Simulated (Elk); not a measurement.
**KF (Carobbiite) under changes of volume**

One of the cells (19.074 Å³/atom); the others are scaled copies at fixed shape and fractional positions:

```xyz
2
Lattice="0.0000 2.6719 2.6719 2.6719 0.0000 2.6719 2.6719 2.6719 0.0000" Properties=species:S:1:pos:R:3 pbc="T T T"
K     0.0000    0.0000    0.0000
F     2.6719    2.6719    2.6719
```

| Property | Result |
| --- | --- |
| Program | Elk 11.2.3 (patched build) |
| Functional | LDA |
| Potentials or basis | APW+lo converged |
| rgkmax | 10 |
| k mesh | 9 × 9 × 9 |
| Occupations | fermi-dirac, width 0.05 eV |
| Spin | no spin polarisation |

```tsv
volume (Å³/atom)	energy over the lowest point (meV/atom)	gap on the mesh (eV)
17.929	0.00	6.12
18.311	4.75	6.01
18.692	?	?
19.074	18.75	5.80
19.455	27.62	5.70
19.837	37.54	5.61
20.218	48.36	5.52
```

Task: What does the run at 18.692 Å³/atom give?

Result: Energy over the lowest point 11.07 meV/atom; gap on the mesh 5.90 eV.

Worked out: A Birch-Murnaghan fit of order 3 (a polynomial in V^(-2/3)) to the other rows has no minimum within the range. It gives 11.06 meV/atom at 18.692 Å³/atom, against the run's 11.07. A straight line through the other rows of the gap, of slope -5.01 eV per unit of ln V (its deformation potential), gives 5.91 eV, against the run's 5.90.

Energies are extrapolated to zero smearing.

Caveats: an odd mesh through Γ misses points on the zone boundary, where band edges often lie.

Run times: 7 timed runs behind this (LDA equation of state; inputs of 2 atoms) took 18 to 21 s of wall time each (median 20 s), on 4 threads of AMD EPYC 7R13 (Zen 3). Launch command: `OMP_NUM_THREADS=4 elk`. The hosts were shared with other jobs.
